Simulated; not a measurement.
The system is SiO2.

```
Si O
1.0
     4.91656    0.00000    0.00000
    -2.45828    4.25786    0.00000
     0.00000    0.00000    5.43163
Si O
3 6
Cartesian
  2.3049 0.0000 3.6211
  1.3058 2.2618 0.0000
  -1.1524 1.9961 1.8105
  3.2409 0.6154 2.4561
  2.7632 2.4989 0.6455
  1.3708 1.1435 4.2666
  0.3049 1.7589 1.1650
  0.7826 3.6424 4.7861
  -1.0875 3.1144 2.9756
```

The cell comes from a database or a generator and needn't be the stable form of this composition.

- Program: an electronic-structure code
- Task: relaxation of cell and atoms
- Functional: revPBE
- Dispersion: D4
- Potentials or basis: built-in PAW
- Cutoff: 420 eV (not typed: the program's choice for these potentials)
- k mesh: 6 × 6 × 5
- Occupations: fermi-dirac, width 0.05 eV
- Spin: no spin polarisation

At the start: volume 12.63 Å³/atom.

Problem. Where does the relaxation end?

Solution. It ends after 9 steps and the volume is 12.18 Å³/atom (-3.6 %); space group P3_221 (No. 154, to 0.05 Å).

The path:
```tsv
step	energy change (eV)	largest force (eV/Å)	volume (Å³)
1	0.0000	0.3779	113.71
2	-0.0192	0.2724	114.38
3	-0.0366	0.0836	115.07
4	-0.0510	0.0586	114.08
5	-0.0856	0.0185	109.06
6	-0.0840	0.0027	109.99
7	-0.0735	0.0027	109.99
8	-0.0751	0.0016	109.61
9	-0.0736	0.0016	109.61
```

Final structure:
```
Si O
1.0
     4.85274    0.00000    0.00000
    -2.42637    4.20260    0.00000
     0.00000    0.00000    5.37468
Si O
3 6
Direct
  0.45985 0.00000 0.66667
  0.54015 0.54015 0.00000
  0.00000 0.45985 0.33333
  0.71591 0.12274 0.43861
  0.87726 0.59317 0.10528
  0.40683 0.28409 0.77194
  0.28409 0.40683 0.22806
  0.59317 0.87726 0.89472
  0.12274 0.71591 0.56139
```

Caveat: the plane-wave basis is chosen anew once the cell has moved, so the energies of steps on either side of that aren't comparable; the pressure holds a Pulay correction of +0.6 GPa for the finite cutoff; the PAW data sets come from PBE, with cores solved anew for the run's functional, which leaves a small shift of forces and pressure.

Time and hardware: the revPBE+D4 cell relaxation behind this (9 atoms in its input) took 56 s of wall time on 4 threads of Intel Xeon at 2.5 GHz (Skylake/Cascade Lake), with a peak memory of 0.47 GiB. The command was `dft run input.yaml --threads 4 --pin off --max-ram 11264MiB --backend cpu --events-out ev --progress --plain --runs-dir out`. The host was shared with other jobs. The program was a development build.
